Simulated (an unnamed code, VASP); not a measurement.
**TiH: VASP beside the unnamed code**

```
Ti H
1.0
     2.88732    0.00000    0.00000
     0.00000    2.88732    0.00000
     0.00000    0.00000    4.47489
Ti H
2 2
Cartesian
  0.0000 1.4437 0.0000
  1.4437 0.0000 2.2374
  0.0000 0.0000 3.3562
  0.0000 0.0000 1.1187
```

Change from the starting cell: volume scaled by 0.94.

Alike in both runs: task single point; functional PBE; k mesh 9 × 9 × 6; occupations fermi-dirac, width 0.05 eV; no spin polarisation.

|  | VASP | unnamed code |
| --- | --- | --- |
| version | VASP 6.6.1 | unnamed code |
| potentials or method | VASP PAW PBE potentials, release 64 (Ti_sv, H) | unnamed-code PAW |
| plane-wave cutoff (eV) | 520 | 420 |
| valence electrons in the cell | 26 | 26 |

The unnamed code gave:

```
gap on the k mesh at the Fermi level (eV)       : none
pressure (GPa)                                  : 10.3
largest component of the traceless stress (GPa) : 1.38
```

Problem. Estimate VASP's values.

Solution. gap on the k mesh at the Fermi level (eV): none; pressure (GPa): 10.2; largest component of the traceless stress (GPa): 1.39.

A gap of «none» marks a metal or a gap that the smearing closes. With one functional, cell and mesh, what is left measures potentials, basis and numerics.

Cost of the runs:

|  | VASP | unnamed code |
| --- | --- | --- |
| wall time | not given | 0.91 s |
| run on | 1 core | 2 threads |
| processor | Intel Xeon 6975P-C (Granite Rapids) | Intel Xeon Platinum 8375C (Ice Lake) |
| launch command | `mpirun -np 1 vasp_std > vasp.out` | `dft run input.yaml --threads 2 --pin off --max-ram 5120MiB --backend cpu --events-out ev --progress --plain --runs-dir out` |

Each time is that of a single run on a host shared with other jobs, which can slow it. A time includes anything else that the run computed. The unnamed code was a development build.
